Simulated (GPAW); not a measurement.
Here is a GPAW 26.7.0 calculation.

File run.py:

```python
from ase import Atoms
from ase.filters import FrechetCellFilter
from ase.io import write
from ase.optimize import BFGS
from ase.units import GPa
from gpaw import GPAW, PW

atoms = Atoms(['Si', 'Si'],
              cell=[[0.0, 2.7218511865, 2.7218511865],
                    [2.7218511865, 0.0, 2.7218511865],
                    [2.7218511865, 2.7218511865, 0.0]],
              scaled_positions=[[0.5, 0.5, 0.5],
                                [0.75, 0.75, 0.75]],
              pbc=True)

calc = GPAW(mode=PW(600),
            xc='revPBE',
            kpts={'size': (8, 8, 8), 'gamma': True},
            occupations={'name': 'fermi-dirac', 'width': 0.05},
            nbands=11,
            convergence={'density': 1e-05, 'forces': 0.0001},
            maxiter=150,
            txt='gpaw.txt')
atoms.calc = calc
opt = BFGS(FrechetCellFilter(atoms, scalar_pressure=-2 * GPa), trajectory='relax.traj', logfile='-')
done = opt.run(fmax=0.05, steps=100)
calc.write('gs.gpw')
write('result.traj', atoms)
print('Converged:', done)
print('Cell:', atoms.cell.cellpar().round(4))
print('Volume:', round(atoms.get_volume(), 4))
print(atoms.get_scaled_positions().round(5))
```

Potentials or basis: the program's PAW data sets (release 1.2.1) made for this functional, pw.

Command:

```bash
$ OMP_NUM_THREADS=1 python run.py
```

Question: Predict the band gap on the k mesh.

Answer: 0.75 eV, indirect (least direct gap 2.53 eV).

Question: Estimate the relaxed volume.

Answer: 21.25 Å³/atom.

Final structure:
```xyz
2
Lattice="0.0000 2.7698 2.7698 2.7698 0.0000 2.7698 2.7698 2.7698 0.0000" Properties=species:S:1:pos:R:3 pbc="T T T"
Si    2.7698    2.7698    2.7698
Si    4.1547    4.1547    4.1547
```

Caveat: the real-space grid changes only in steps as the cell moves. A hybrid or GW would open this gap; revPBE tends to underestimate it.

Timing: the revPBE cell relaxation behind this (2 atoms in its input) took 27 s of wall time on one thread of Arm Neoverse V1. The host was shared with other jobs.
